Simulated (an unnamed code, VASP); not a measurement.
# NiO2: VASP beside the unnamed code

```
CELL_PARAMETERS angstrom
1.39939 2.42382 0.00000
-4.19817 2.42382 0.00000
0.00000 0.00000 4.61827
ATOMIC_POSITIONS crystal
Ni 0.00000 0.00000 0.50000
Ni 0.50000 0.50000 0.50000
O 0.50000 0.16667 0.29396
O 0.00000 0.66667 0.29396
O 0.50000 0.83333 0.70604
O 0.00000 0.33333 0.70604
```

The cell comes from a database or a generator and needn't be the stable form of this composition.

Alike in both runs: task single point; functional PBE; k mesh 7 × 4 × 5; occupations fermi-dirac, width 0.05 eV; collinear spin, random start; Hubbard terms Ni d U = 6 eV.

```csv
,VASP,unnamed code
version,VASP 6.6.1,unnamed code
potentials or method,"VASP PAW PBE potentials, release 64 (Ni, O)",unnamed-code PAW
plane-wave cutoff (eV),520,420
valence electrons in the cell,44,60
```

|  | VASP | unnamed code | unnamed code less VASP |
| --- | --- | --- | --- |
| gap on the k mesh at the Fermi level (eV) | 1.28 | 1.41 | +0.136 |
| least direct gap on the mesh (eV) | 1.44 | 1.57 | +0.129 |
| pressure (GPa) | -4.5 | 3.7 | +8.25 |
| largest component of the traceless stress (GPa) | 2.37 | 0.48 | -1.895 |
| rms of the force components (eV/Å) | 0.182 | 0.069 | -0.1136 |
| net moment per atom (μB) | 0.00 | 0.00 | 0.000 |

The programs project onto different local orbitals, so the same U acts differently. Atom by atom the forces differ by 0.251 eV/Å (rms over components). The two sets of potentials don't hold the same shells in valence.

Caveats: an odd mesh through Γ misses points on the zone boundary, where band edges often lie (VASP); the magnetic or orbital state may not be the lowest (unnamed code); odd divisions of the mesh miss points on the zone boundary, where band edges often lie, so the gap on the mesh can be too wide (unnamed code); the pressure holds a Pulay correction of +0.9 GPa for the finite cutoff (unnamed code); the starting moments weren't kept (unnamed code). The state reached can hang on the start; a lower one may exist.

Time and hardware:

|  | VASP | unnamed code |
| --- | --- | --- |
| wall time | not given | 52 s |
| run on | 1 core | 2 threads |
| processor | Intel Xeon Platinum 8488C (Sapphire Rapids) | Arm Neoverse V2 |
| launch command | `mpirun -np 1 vasp_std > vasp.out` | `dft run input.yaml --threads 2 --pin off --max-ram 5632MiB --backend cpu --events-out ev --progress --plain --runs-dir out` |

Each run was timed once on a shared host, so it is rough. A run may also have computed things that aren't shown. The unnamed code was a development build.
